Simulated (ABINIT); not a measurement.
# K2Se (Fm-3m) in ABINIT: reference runs, part 2 of 2

ABINIT 10.8.3 (patched build). The steps go on from the part before.

## Step 3: Equation of state, PBEsol

The input, run.abi:

```
ndtset 7
scalecart1 3*0.9795861087
scalecart2 3*0.9864848297
scalecart3 3*0.9932883884
scalecart4 3*1.0000000000
scalecart5 3*1.0066227096
scalecart6 3*1.0131594038
scalecart7 3*1.0196128224

pp_dirpath "./"
pseudos "Se.upf, K.upf"

acell 10.2569640955 10.2569640955 10.2569640955
rprim
     0.0000000000     0.7071067812     0.7071067812
     0.7071067812     0.0000000000     0.7071067812
     0.7071067812     0.7071067812     0.0000000000
ntypat 2
znucl 34 19
natom 3
typat 1 2 2
xred
     0.0000000000     0.0000000000     0.0000000000
     0.7500000000     0.7500000000     0.7500000000
     0.2500000000     0.2500000000     0.2500000000

ecut 43.0

kptopt 1
ngkpt 6 6 6
nshiftk 1
shiftk 0.0 0.0 0.0

ixc -116133

nband 21
occopt 3
tsmear 0.05 eV

nstep 100
tolvrs 1.0e-10

iomode 3
prtwf 0
prtden 0
prteig 0
prtebands 0
prtvol 2
```

Potentials or basis: PseudoDojo NC SR PBEsol v0.4.1 standard.

Command:

```console
$ mpirun --bind-to none -np 4 abinit run.abi > log 2>&1
```

run.abo:

```text
.Version 10.8.3 of ABINIT
 DATASET    1 : space group Fm -3 m (#225); Bravais cF (face-center cubic)
================================================================================
 Values of the parameters that define the memory need for DATASET  1.
     intxc =       0    ionmov =       0      iscf =       7    lmnmax =       6
     lnmax =       6     mgfft =      60  mpssoang =       3    mqgrid =    3001
     natom =       3  nloc_mem =       1    nspden =       1   nspinor =       1
    nsppol =       1      nsym =      48    n1xccc =    2501    ntypat =       2
    occopt =       3   xclevel =       2
       mpw =        9685          nfft =      216000          nkpt =          16
================================================================================
================================================================================
[... 61 lines left out ...]
 DATASET    7 : space group Fm -3 m (#225); Bravais cF (face-center cubic)
================================================================================
 Values of the parameters that define the memory need for DATASET  7.
     intxc =       0    ionmov =       0      iscf =       7    lmnmax =       6
     lnmax =       6     mgfft =      64  mpssoang =       3    mqgrid =    3001
     natom =       3  nloc_mem =       1    nspden =       1   nspinor =       1
    nsppol =       1      nsym =      48    n1xccc =    2501    ntypat =       2
    occopt =       3   xclevel =       2
       mpw =       10918          nfft =      262144          nkpt =          16
================================================================================
================================================================================

--------------------------------------------------------------------------------
------------- Echo of variables that govern the present computation ------------
--------------------------------------------------------------------------------
 -outvars: echo values of preprocessed input variables --------
            acell      1.0256964096E+01  1.0256964096E+01  1.0256964096E+01 Bohr
              amu      7.89600000E+01  3.90983000E+01
             ecut      4.30000000E+01 Hartree
              ixc     -116133
           jdtset        1    2    3    4    5    6    7
         kptrlatt        6    0    0      0    6    0      0    0    6
          kptrlen1     6.02854773E+01
          kptrlen2     6.07100369E+01
          kptrlen3     6.11287400E+01
          kptrlen4     6.15417846E+01
          kptrlen5     6.19493579E+01
          kptrlen6     6.23516378E+01
          kptrlen7     6.27487927E+01
            natom           3
            nband          21
           ndtset           7
            ngfft1         60      60      60
            ngfft2         60      60      60
            ngfft3         64      64      64
            ngfft4         64      64      64
            ngfft5         64      64      64
            ngfft6         64      64      64
            ngfft7         64      64      64
             nkpt          16
            nstep         100
             nsym          48
           ntypat           2
           occopt           3
           prtden           0
        prtebands           0
           prteig           0
           prtvol           2
            prtwf           0
[... 34 lines left out ...]
           xangst4     0.0000000000E+00  0.0000000000E+00  0.0000000000E+00
                       5.7569999962E+00  5.7569999962E+00  5.7569999962E+00
                       1.9189999987E+00  1.9189999987E+00  1.9189999987E+00
           xangst5     0.0000000000E+00  0.0000000000E+00  0.0000000000E+00
                       5.7951269353E+00  5.7951269353E+00  5.7951269353E+00
                       1.9317089784E+00  1.9317089784E+00  1.9317089784E+00
           xangst6     0.0000000000E+00  0.0000000000E+00  0.0000000000E+00
                       5.8327586838E+00  5.8327586838E+00  5.8327586838E+00
[... 10 lines left out ...]
            xcart3     0.0000000000E+00  0.0000000000E+00  0.0000000000E+00
                       1.0806136648E+01  1.0806136648E+01  1.0806136648E+01
                       3.6020455494E+00  3.6020455494E+00  3.6020455494E+00
            xcart4     0.0000000000E+00  0.0000000000E+00  0.0000000000E+00
                       1.0879153300E+01  1.0879153300E+01  1.0879153300E+01
                       3.6263844332E+00  3.6263844332E+00  3.6263844332E+00
            xcart5     0.0000000000E+00  0.0000000000E+00  0.0000000000E+00
                       1.0951202773E+01  1.0951202773E+01  1.0951202773E+01
                       3.6504009242E+00  3.6504009242E+00  3.6504009242E+00
            xcart6     0.0000000000E+00  0.0000000000E+00  0.0000000000E+00
                       1.1022316471E+01  1.1022316471E+01  1.1022316471E+01
                       3.6741054903E+00  3.6741054903E+00  3.6741054903E+00
            xcart7     0.0000000000E+00  0.0000000000E+00  0.0000000000E+00
                       1.1092524201E+01  1.1092524201E+01  1.1092524201E+01
                       3.6975080671E+00  3.6975080671E+00  3.6975080671E+00
             xred      0.0000000000E+00  0.0000000000E+00  0.0000000000E+00
                       7.5000000000E-01  7.5000000000E-01  7.5000000000E-01
                       2.5000000000E-01  2.5000000000E-01  2.5000000000E-01
            znucl       34.00000   19.00000

================================================================================

 chkinp: Checking input parameters for consistency, jdtset=   1.

 chkinp: Checking input parameters for consistency, jdtset=   2.
[... 29 lines left out ...]
 getcut: wavevector=  0.0000  0.0000  0.0000  ngfft=  60  60  60
         ecut(hartree)=     43.000   => boxcut(ratio)=   2.02297

--- Pseudopotential description ------------------------------------------------
- pspini: atom type   1  psp file is ./Se.upf
12 -116133 2 -1 1198                          pspcod,pspxc,lmax,lloc,mmax
     nproj     2     2     2

- pspini: atom type   2  psp file is ./K.upf
12 -116133 2 -1 2250                          pspcod,pspxc,lmax,lloc,mmax
     nproj     2     2     2

   1.55817612E+03                                ecore*ucvol(ha*bohr**3)
--------------------------------------------------------------------------------

================================================================================

--- !BeginCycle
iteration_state: {dtset: 1, }
solver: {iscf: 7, nstep: 100, nline: 4, wfoptalg: 0, }
tolerances: {tolvrs: 1.00E-10, }
...
[... 2417 lines left out ...]
-Cartesian components of stress tensor (GPa)         [Pressure= -1.2204E+00 GPa]
- sigma(1 1)=  1.22043296E+00  sigma(3 2)=  0.00000000E+00
- sigma(2 2)=  1.22043296E+00  sigma(3 1)=  0.00000000E+00
- sigma(3 3)=  1.22043296E+00  sigma(2 1)=  0.00000000E+00

== END DATASET(S) ==============================================================
================================================================================

 -outvars: echo values of variables after computation  --------
            acell      1.0256964096E+01  1.0256964096E+01  1.0256964096E+01 Bohr
           etotal1    -1.8122294432E+02
           etotal2    -1.8122318699E+02
           etotal3    -1.8122322837E+02
           etotal4    -1.8122309004E+02
           etotal5    -1.8122279105E+02
           etotal6    -1.8122234803E+02
           etotal7    -1.8122177638E+02
            fcart1    -0.0000000000E+00 -0.0000000000E+00 -0.0000000000E+00
                       9.4748575415E-30 -2.3687143854E-30 -4.7374287707E-30
                      -9.4748575415E-30  2.3687143854E-30  4.7374287707E-30
            fcart2    -7.8404980240E-31 -7.8404980240E-31  3.9202490120E-30
                       5.0963237156E-30 -1.9601245060E-30 -6.6644233204E-30
                      -4.3122739132E-30  2.7441743084E-30  2.7441743084E-30
            fcart3    -0.0000000000E+00 -0.0000000000E+00 -0.0000000000E+00
                      -0.0000000000E+00 -0.0000000000E+00 -0.0000000000E+00
                      -0.0000000000E+00 -0.0000000000E+00 -0.0000000000E+00
            fcart4    -3.8672661790E-30 -7.7345323580E-31  1.3148705009E-29
[... 52 lines left out ...]
           xangst3     0.0000000000E+00  0.0000000000E+00  0.0000000000E+00
                       5.7183612482E+00  5.7183612482E+00  5.7183612482E+00
                       1.9061204161E+00  1.9061204161E+00  1.9061204161E+00
           xangst4     0.0000000000E+00  0.0000000000E+00  0.0000000000E+00
                       5.7569999962E+00  5.7569999962E+00  5.7569999962E+00
                       1.9189999987E+00  1.9189999987E+00  1.9189999987E+00
           xangst5     0.0000000000E+00  0.0000000000E+00  0.0000000000E+00
                       5.7951269353E+00  5.7951269353E+00  5.7951269353E+00
                       1.9317089784E+00  1.9317089784E+00  1.9317089784E+00
           xangst6     0.0000000000E+00  0.0000000000E+00  0.0000000000E+00
                       5.8327586838E+00  5.8327586838E+00  5.8327586838E+00
                       1.9442528946E+00  1.9442528946E+00  1.9442528946E+00
           xangst7     0.0000000000E+00  0.0000000000E+00  0.0000000000E+00
                       5.8699110147E+00  5.8699110147E+00  5.8699110147E+00
                       1.9566370049E+00  1.9566370049E+00  1.9566370049E+00
             xred      0.0000000000E+00  0.0000000000E+00  0.0000000000E+00
                       7.5000000000E-01  7.5000000000E-01  7.5000000000E-01
                       2.5000000000E-01  2.5000000000E-01  2.5000000000E-01
 Calculation completed.
```

Wall time 5 min (4 MPI ranks of Arm Neoverse V2, shared host); peak memory 0.76 GiB.

What came out:

| Item | Value |
| --- | --- |
| Equilibrium volume | 36.72 Å³/atom |
| Bulk modulus | 17.4 GPa |
| Pressure derivative of the bulk modulus | 4.4 |

Energy against volume, from the lowest point:
| volume (Å³/atom) | energy (meV/atom) |
| --- | --- |
| 35.428 | 2.58 |
| 36.182 | 0.38 |
| 36.936 | 0.00 |
| 37.690 | 1.25 |
| 38.444 | 3.97 |
| 39.197 | 7.99 |
| 39.951 | 13.17 |

Caveat: pressures at fixed basis lie under the slope of the energies.
